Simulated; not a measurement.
**HfCo under changes of volume**

One of the cells (15.837 Å³/atom); the others are scaled copies at fixed shape and fractional positions:

```
CELL_PARAMETERS angstrom
3.16400 0.00000 0.00000
0.00000 3.16400 0.00000
0.00000 0.00000 3.16400
ATOMIC_POSITIONS crystal
Hf 0.50000 0.50000 0.50000
Co 0.00000 0.00000 0.00000
```

| Item | Value |
| --- | --- |
| Program | unnamed code |
| Functional | PBE |
| Potentials or basis | all-electron LAPW, scalar-relativistic |
| Cutoff | 293 eV (chosen from the basis error) |
| Basis error allowed | 0.0005 eV/atom |
| k mesh | 8 × 8 × 8 |
| Occupations | fermi-dirac, width 0.05 eV |
| Spin | collinear spin, ferromagnetic start |
| Starting moments | [0.0, 2.0] μB |

```tsv
volume (Å³/atom)	energy over the lowest point (meV/atom)	pressure (GPa)	moment (μB per cell)
14.887	37.37	12.1	0.92
15.204	17.46	8.0	0.93
15.520	5.27	4.3	0.93
15.837	0.00	1.0	0.93
16.154	0.94	-2.0	0.94
16.471	7.49	-4.7	0.94
16.787	?	?	?
```

Q: What does the run at 16.787 Å³/atom give?

A: Energy over the lowest point 19.17 meV/atom; pressure -7.2 GPa; moment 0.94 μB per cell.

Worked out: A Birch-Murnaghan fit of order 3 (a polynomial in V^(-2/3)) to the other rows has its minimum at 15.94 Å³/atom with B0 = V·E''(V) = 153 GPa and B' = 4.4. It gives 19.04 meV/atom at 16.787 Å³/atom, against the run's 19.17, and -dE/dV = -7.0 GPa, against -7.2. A straight line through the other rows of the moment, of slope 0.0117 μB per Å³/atom, extrapolates to 0.94 μB, against the run's 0.94.

Energies are extrapolated to zero smearing.

Cost: 7 timed runs behind this (PBE single point; inputs of 2 atoms) took 50 to 64 s of wall time each (median 56 s), on 2 threads of Intel Xeon at 2.5 GHz (Skylake/Cascade Lake). Launch command: `dft run input.yaml --threads 2 --pin off --max-ram 6144MiB --backend cpu --events-out ev --progress --plain --runs-dir out`. The hosts were shared, so the times are rough. The program was a development build.
